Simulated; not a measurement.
## Relaxing niobium (bcc)

Level of theory: DFT, PBE, plane waves (420 eV) with PAW, scalar-relativistic.

k-point mesh 13×13×13, Fermi-Dirac smearing 0.1 eV, no spin polarisation. Cell and atoms relax.

Starting structure:

```yaml
crystal:
  lattice:
    - [-1.6502, 1.6502, 1.6502]
    - [1.6502, -1.6502, 1.6502]
    - [1.6502, 1.6502, -1.6502]
  atoms:
    - { symbol: Nb, position: [0.0, 0.0, 0.0] }
hamiltonian:
  xc: pbe
  pseudopotentials:
    kind: paw
    paw:
      Nb: "pseudopotentials/Nb.paw"
basis:
  ecutwfc: 420
  fft_grid_basis: typed
kpoints:
  mp_grid: { grid: [13, 13, 13], shift: [0, 0, 0] }
magnetization:
  spin_polarized: false
scf:
  occupations: { method: fermi_dirac, width: 0.1 }
relax:
  max_steps: 60
  f_tol: 0.01
  cell: {}
```

What cell does the relaxation end in?

Im-3m with a = 3.310 Å; 18.13 Å³ per atom against 17.98 at the start (0.8 %).

How much energy does the relaxation gain?

0.6 meV per atom.

Path of the relaxation (the plane waves are chosen anew near the end, which can shift the energy a little):

```csv
step,E − E(final) (meV/atom),V (Å³/atom),P (GPa),max force (eV/Å)
0,0.63,17.975,1.38,0.000
1,0.03,18.126,-0.04,0.000
2,0.00,18.126,-0.04,0.000
```

The PBE relaxation behind this took 4.9 s of wall time on one thread (processor not recorded). The program was a development build.
